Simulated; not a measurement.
**CsCuO: computed properties**

The calculation used DFT PBE, scalar-relativistic, plane waves, PAW.

Settings: cutoff 420 eV, Γ-centred mesh 6×6×6 on the computed 6-atom cell, Gaussian smearing of 0.02 eV; no spin polarisation.

The structure is relaxed at this level of theory with its symmetry kept. Whether it is the stable form of this composition wasn't checked.

```
Cs Cu O
1.0
     5.10612    0.00000    0.00000
     0.00000    5.35548    3.00460
     0.00000   -5.35548    3.00460
Cs Cu O
2 2 2
Direct
  0.75000 0.30918 0.68617
  0.25000 0.68617 0.30918
  0.00000 0.99768 0.99768
  0.50000 0.99768 0.99768
  0.75000 0.87448 0.12080
  0.25000 0.12080 0.87448
```

| Property | Result |
| --- | --- |
| Space group | Cmcm (No. 63) |
| Volume per atom | 27.39 Å³ |
| Formation energy from the elements' standard states (uncorrected) | -0.965 eV/atom |
| Kohn–Sham band gap | 1.16 eV, indirect from Γ to (0.000, -0.099, 0.099) (the valley at (0.000, 0.107, 0.000) lies within 0.03 eV, so the order isn't resolved) |
| Löwdin character of the top 1 eV of the valence band | Cu 3d 57 %, O 2p 36 % |
| Electron masses at the edge by Cartesian direction of the standard setting (m_e; degenerate bands sorted by energy; no spin-orbit coupling) | x: 2.9; y: 0.69; z: 0.41 |
| Hole masses at the edge by Cartesian direction of the standard setting (m_e; degenerate bands sorted by energy; no spin-orbit coupling) | x: 7.8; y: 5.4; z: 0.31 |
| Bulk modulus | 19.2 GPa |
| Its pressure derivative | 3.4 |
| Bader charges (e) | Cs (2 in the cell) 0.79, Cu (2 in the cell) 0.37, O (2 in the cell) -1.16 |

Spin-orbit coupling is left out, which matters for the bands of heavy elements.

A ferromagnetic start lost its moments in a first run, so spin was left out; other magnetic orders weren't tried.

Timing: 11 of the runs behind this took 4.6 s to 3.6 min of wall time each (median 90 s), on one thread (processor not recorded). Of these: PBE fixed-volume relaxation (4 runs), 90 s to 2.5 min each; PBE cell relaxation, 2.7 min; PBE single point, 3.6 min. Launch command of the longest: `dft run input.yaml --threads 1 --pin off --max-ram 2560MiB --backend cpu --events-out ev --progress --plain --runs-dir out`. This isn't a like-for-like benchmark. The program was a development build.
